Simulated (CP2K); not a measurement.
Runs of CP2K 2026.2 on PbS (Galena). Symmetry: Fm-3m, No. 225, cubic system. Conventional cell: a = 5.931 Å, b = 5.931 Å, c = 5.931 Å, α = 90.00°, β = 90.00°, γ = 90.00°. Pb (site symmetry m-3m) has 6 S at 2.97 Å as nearest neighbours. Around S (site symmetry m-3m) lie 6 Pb at 2.97 Å. 

```tsv
level	cutoff of the non-local correlation (Ry)	cutoff radius of the dispersion sum (A)	gap on the mesh (eV)	pressure (GPa)	relaxed volume (Å³/atom)
PBE+rVV10	300	-	0.29	0.0	(c)
PBE+D4	-	20	(a)	0.0	26.58
PBE+D3	-	20	0.31	0.0	27.04
PBE+D3(BJ)	-	20	0.27	0.0	26.54
PBE	-	-	(b)	0.0	27.52
```

Alike in all rows: task relaxation of cell and atoms; potentials or basis POTENTIAL_UZH Pb GTH-PBE-q4, S GTH-PBE-q6; DZVP-MOLOPT-PBE-GTH basis; no spin polarisation; cell relaxed; k mesh 6 × 6 × 6; smearing fermi-dirac 0.05 eV.

Task: Fill in the values left out.

Result: (a) 0.28; (b) 0.34; (c) 27.29.

Caveats: spin-orbit coupling is left out, which as a rule narrows the gap of such compounds by several tenths of an eV; the basis of atomic orbitals isn't converged, which shifts pressures, moduli and gaps; the run breaks the cell's symmetry a little.

A k mesh can miss the band edges, and the runs leave out spin-orbit coupling on Pb.

Time and hardware: 5 timed runs behind this (inputs of 2 atoms) took 31 to 63 s of wall time each (median 39 s), on one thread of AMD EPYC 9R45 (Zen 5). For example: PBE cell relaxation, 31 s; PBE+D4 cell relaxation, 37 s; PBE+D3 cell relaxation, 39 s; PBE+D3(BJ) cell relaxation, 39 s. The times give a sense of scale, and aren't a controlled comparison. The hosts were shared, so the times are rough.
